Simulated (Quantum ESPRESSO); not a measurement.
# In2Au (Fm-3m) in Quantum ESPRESSO: notebook, part 2 of 2

Quantum ESPRESSO 7.5. The steps go on from the part before.

### 4 Single point, r2SCAN, 21.99 Å³/atom

Contents of pw.in:

```
&CONTROL
  calculation = 'scf'
  prefix = 'pwscf'
  outdir = './tmp'
  pseudo_dir = './pseudo'
  tstress = .true.
  disk_io = 'nowf'
/
&SYSTEM
  ibrav = 0
  nat = 3
  ntyp = 2
  ecutwfc = 70
  nbnd = 31
  input_dft = 'r2scan'
  occupations = 'smearing'
  smearing = 'fd'
  degauss = 0.00367493
  nosym = .true.
  nr1 = 48
  nr2 = 48
  nr3 = 48
/
&ELECTRONS
  conv_thr = 1d-08
  electron_maxstep = 120
  mixing_beta = 0.5
/
ATOMIC_SPECIES
Au   196.9666 Au_ONCV_PBE-1.2.upf
In   114.8180 In_ONCV_PBE-1.2.upf
CELL_PARAMETERS angstrom
   0.0000000000    3.2070621815    3.2070621815
   3.2070621815    0.0000000000    3.2070621815
   3.2070621815    3.2070621815    0.0000000000
ATOMIC_POSITIONS crystal
Au     0.0000000000    0.0000000000    0.0000000000
In     0.7500000000    0.7500000000    0.7500000000
In     0.2500000000    0.2500000000    0.2500000000
K_POINTS automatic
5 5 5 0 0 0
```

The run is started by

```console
> OMP_NUM_THREADS=1 mpirun -n 4 pw.x -nk 2 -in pw.in > pw.out
```

It converged, with:

* Free energy: -6562.8491 eV
* Pressure: 5.2 GPa
* Band gap on the k mesh: none (metal or under the smearing width)

Caveat: the k mesh is coarse; the potentials were made for another functional, which shifts forces and pressure.

### 5 Single point, r2SCAN, 22.45 Å³/atom

Edit pw.in of step 4 so:

```diff
@@ -32,5 +32,5 @@
 CELL_PARAMETERS angstrom
-   0.0000000000    3.2070621815    3.2070621815
-   3.2070621815    0.0000000000    3.2070621815
-   3.2070621815    3.2070621815    0.0000000000
+   0.0000000000    3.2291805506    3.2291805506
+   3.2291805506    0.0000000000    3.2291805506
+   3.2291805506    3.2291805506    0.0000000000
 ATOMIC_POSITIONS crystal
```

The run is started by

```console
> OMP_NUM_THREADS=1 mpirun -n 4 pw.x -nk 2 -in pw.in > pw.out
```

Results (log left out):

```yaml
Free_energy: -6562.8878 eV
Pressure: 3.5 GPa
Band_gap_on_the_k_mesh: none (metal or under the smearing width)
```

Caveat: the k mesh is coarse; the potentials were made for another functional, which shifts forces and pressure.

### 6 Single point, r2SCAN, 22.91 Å³/atom

Edit pw.in of step 5 so:

```diff
@@ -32,5 +32,5 @@
 CELL_PARAMETERS angstrom
-   0.0000000000    3.2291805506    3.2291805506
-   3.2291805506    0.0000000000    3.2291805506
-   3.2291805506    3.2291805506    0.0000000000
+   0.0000000000    3.2510000000    3.2510000000
+   3.2510000000    0.0000000000    3.2510000000
+   3.2510000000    3.2510000000    0.0000000000
 ATOMIC_POSITIONS crystal
```

Potentials or basis: SG15 PBE 1.2.

The run is started by

```console
> OMP_NUM_THREADS=1 mpirun -n 4 pw.x -nk 2 -in pw.in > pw.out
```

It converged, with:

| Quantity | Value |
| --- | --- |
| Free energy | -6562.9115 eV |
| Pressure | 1.8 GPa |
| Band gap on the k mesh | none (metal or under the smearing width) |

Caveat: the k mesh is coarse; the potentials were made for another functional, which shifts forces and pressure.

### 7 Single point, r2SCAN, 23.36 Å³/atom

Edit pw.in of step 6 so:

```diff
@@ -32,5 +32,5 @@
 CELL_PARAMETERS angstrom
-   0.0000000000    3.2510000000    3.2510000000
-   3.2510000000    0.0000000000    3.2510000000
-   3.2510000000    3.2510000000    0.0000000000
+   0.0000000000    3.2725304288    3.2725304288
+   3.2725304288    0.0000000000    3.2725304288
+   3.2725304288    3.2725304288    0.0000000000
 ATOMIC_POSITIONS crystal
```

The run is started by

```console
> OMP_NUM_THREADS=1 mpirun -n 4 pw.x -nk 2 -in pw.in > pw.out
```

Results (log left out):

```
Free energy            : -6562.9215 eV
Pressure               : 0.3 GPa
Band gap on the k mesh : none (metal or under the smearing width)
```

Caveat: the k mesh is coarse; the potentials were made for another functional, which shifts forces and pressure.

### 8 Single point, r2SCAN, 23.82 Å³/atom

Edit pw.in of step 7 so:

```diff
@@ -32,5 +32,5 @@
 CELL_PARAMETERS angstrom
-   0.0000000000    3.2725304288    3.2725304288
-   3.2725304288    0.0000000000    3.2725304288
-   3.2725304288    3.2725304288    0.0000000000
+   0.0000000000    3.2937812218    3.2937812218
+   3.2937812218    0.0000000000    3.2937812218
+   3.2937812218    3.2937812218    0.0000000000
 ATOMIC_POSITIONS crystal
```

The run is started by

```console
> OMP_NUM_THREADS=1 mpirun -n 4 pw.x -nk 2 -in pw.in > pw.out
```

Results (log left out):

* Free energy: -6562.9191 eV
* Pressure: -1.1 GPa
* Band gap on the k mesh: none (metal or under the smearing width)

Caveat: the k mesh is coarse; the potentials were made for another functional, which shifts forces and pressure.

### 9 Single point, r2SCAN, 24.28 Å³/atom

Edit pw.in of step 8 so:

```diff
@@ -32,5 +32,5 @@
 CELL_PARAMETERS angstrom
-   0.0000000000    3.2937812218    3.2937812218
-   3.2937812218    0.0000000000    3.2937812218
-   3.2937812218    3.2937812218    0.0000000000
+   0.0000000000    3.3147612857    3.3147612857
+   3.3147612857    0.0000000000    3.3147612857
+   3.3147612857    3.3147612857    0.0000000000
 ATOMIC_POSITIONS crystal
```

Potentials or basis: SG15 PBE 1.2.

The run is started by

```console
> OMP_NUM_THREADS=1 mpirun -n 4 pw.x -nk 2 -in pw.in > pw.out
```

It converged, with:

```
Free energy            : -6562.9057 eV
Pressure               : -2.3 GPa
Band gap on the k mesh : none (metal or under the smearing width)
```

Caveat: the k mesh is coarse; the potentials were made for another functional, which shifts forces and pressure.

### 10 Equation of state, r2SCAN

No new run: the results of the series are fitted here.

What came out:

```
Equilibrium volume                      : 23.51 Å³/atom
Bulk modulus                            : 73 GPa
Pressure derivative of the bulk modulus : 2.6 (rough: it moves with the points fitted)
```

Energy against volume, from the lowest point:
```tsv
volume (Å³/atom)	energy (meV/atom)
21.532	41.79
21.990	24.14
22.448	11.25
22.907	3.35
23.365	0.00
23.823	0.80
24.281	5.27
```

Caveat: the k mesh is coarse; the potentials were made for another functional, which shifts forces and pressure; the fit is doubtful: noisy points or a state that changes with volume.
